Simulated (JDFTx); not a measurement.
YSe:

```
CELL_PARAMETERS angstrom
0.00000 2.85150 2.85150
2.85150 0.00000 2.85150
2.85150 2.85150 0.00000
ATOMIC_POSITIONS crystal
Y 0.50000 0.50000 0.50000
Se 0.00000 0.00000 0.00000
```

- Program: JDFTx 1.7.0 (patched build)
- Task: single point
- Functional: PBE
- Potentials or basis: PseudoDojo-SR-PBE-0.5-standard
- Cutoff: 1170 eV
- Density cutoff: 4680 eV
- k mesh: 8 × 8 × 8
- Occupations: fermi-dirac, width 0.05 eV
- Spin: no spin polarisation

On this cell: pressure 3.1 GPa; largest force zero by symmetry; band gap on the k mesh none (metal or under the smearing width).

The same run follows on a disturbed copy (atoms moved at random, drawn with an rms of 0.05 Å):

```
Y Se
1.0
     0.00000    2.85150    2.85150
     2.85150    0.00000    2.85150
     2.85150    2.85150    0.00000
Y Se
1 1
Direct
  0.50499 0.50259 0.50176
  0.99530 0.01684 0.00521
```

Question: What does the disturbed cell give?

Answer: The energy (extrapolated to zero smearing) moves by +5.4 meV/atom; pressure 3.2 GPa; largest force 0.388 eV/Å; band gap on the k mesh none (metal or under the smearing width).

Forces on the atoms (eV/Å):
```
Y    0.356 -0.124  0.091
Se  -0.356  0.124 -0.091
```

Stress tensor (GPa, compression positive):
```
 3.38  0.03 -0.02
 0.03  3.10  0.01
-0.02  0.01  3.08
```

Caveats: forces may be off by hundredths of an eV/Å (some runs).

Run times: of two timed runs behind this (PBE single point; inputs of 2 atoms), the shorter took 2.1 min of wall time and the longer 18 min, on one thread of Arm Neoverse V1. Launch command: `jdftx -c 1 -i YSe.in -o YSe.out`. The hosts were shared, so the times are rough.
